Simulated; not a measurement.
**HgTe (Coloradoite) under changes of volume**

One of the cells (33.215 Å³/atom); the others are scaled copies at fixed shape and fractional positions:

```
Hg Te
1.0
     0.00000    3.21450    3.21450
     3.21450    0.00000    3.21450
     3.21450    3.21450    0.00000
Hg Te
1 1
Direct
  0.00000 0.00000 0.00000
  0.75000 0.75000 0.75000
```

* Program: an electronic-structure code
* Functional: r2SCAN
* Potentials or basis: all-electron LAPW, scalar-relativistic
* Cutoff: 262 eV (chosen from the basis error)
* Basis error allowed: 0.001 eV/atom
* k mesh: 7 × 7 × 7
* Occupations: fermi-dirac, width 0.05 eV
* Spin: no spin polarisation

```csv
volume (Å³/atom),energy over the lowest point (meV/atom),pressure (GPa)
31.223,?,?
31.887,57.18,5.7
32.551,36.47,4.4
33.215,20.92,3.2
33.880,9.98,2.1
34.544,3.15,1.2
35.208,0.00,0.4
```

**Question.** What does the run at 31.223 Å³/atom give?

**Answer.** Energy over the lowest point 83.69 meV/atom; pressure 7.2 GPa.

Worked out: A Birch-Murnaghan fit of order 3 (a polynomial in V^(-2/3)) to the other rows has its minimum at 35.51 Å³/atom, just outside them, with B0 = V·E''(V) = 40 GPa and B' = 5.1. It gives 83.69 meV/atom at 31.223 Å³/atom, against the run's 83.69, and -dE/dV = 7.2 GPa, against 7.2.

Energies are extrapolated to zero smearing.

Cost: 7 timed runs behind this (r2SCAN single point; inputs of 2 atoms) needed 26 to 28 s of wall time each (median 26 s), on one thread of Arm Neoverse V2. Launch command: `dft run input.yaml --threads 1 --pin off --max-ram 3072MiB --backend cpu --events-out ev --progress --plain --runs-dir out`. The hosts were shared with other jobs. The program was a development build.
